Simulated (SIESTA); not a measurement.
Crystal: GaAs.

```
As Ga
1.0
     2.67506    0.00000    0.00000
     0.00000    5.26948    0.00000
     0.00000    0.00000    2.82210
As Ga
1 1
Direct
  0.00000 0.00000 0.00061
  0.00000 0.50000 0.64939
```

Measurements of this composition are mostly on another form, of space group No. 216.

Base run:

| Quantity | Value |
| --- | --- |
| Program | SIESTA 5.4.2 |
| Functional | PBEsol |
| Potentials or basis | PseudoDojo 0.4 standard (PBEsol files) |
| Basis | DZP (energy shift 0.003 Ry; two zetas on semicore shells) |
| Grid cutoff | 800 Ry |
| Energy shift | 0.003 Ry |
| k mesh | 10 × 5 × 9 |
| Occupations | fermi-dirac, width 0.05 eV |
| Spin | no spin polarisation |

Its results: band gap on the k mesh none (metal or under the smearing width); pressure -2.5 GPa; largest force 0.060 eV/Å.

Q: The run is repeated on the same cell with these changes: functional from PBEsol to LDA; potentials or basis from PseudoDojo 0.4 standard (PBEsol files) to PseudoDojo 0.4 standard (LDA files). What comes out?

A: Band gap on the k mesh none (metal or under the smearing width); pressure -4.3 GPa; largest force 0.086 eV/Å.

Caveats: the basis of atomic orbitals isn't converged, which shifts pressures, moduli and gaps.

Wall time of the runs with 2 atoms in the input: LDA band structure, 74 s; PBEsol band structure, 78 s. They ran on one thread of Intel Xeon 6975P-C (Granite Rapids). Launch command of the longer: `siesta GaAs.fdf > GaAs.out 2>&1`. The times give a sense of scale, and aren't a controlled comparison. The hosts were shared with other jobs, which can slow a run.
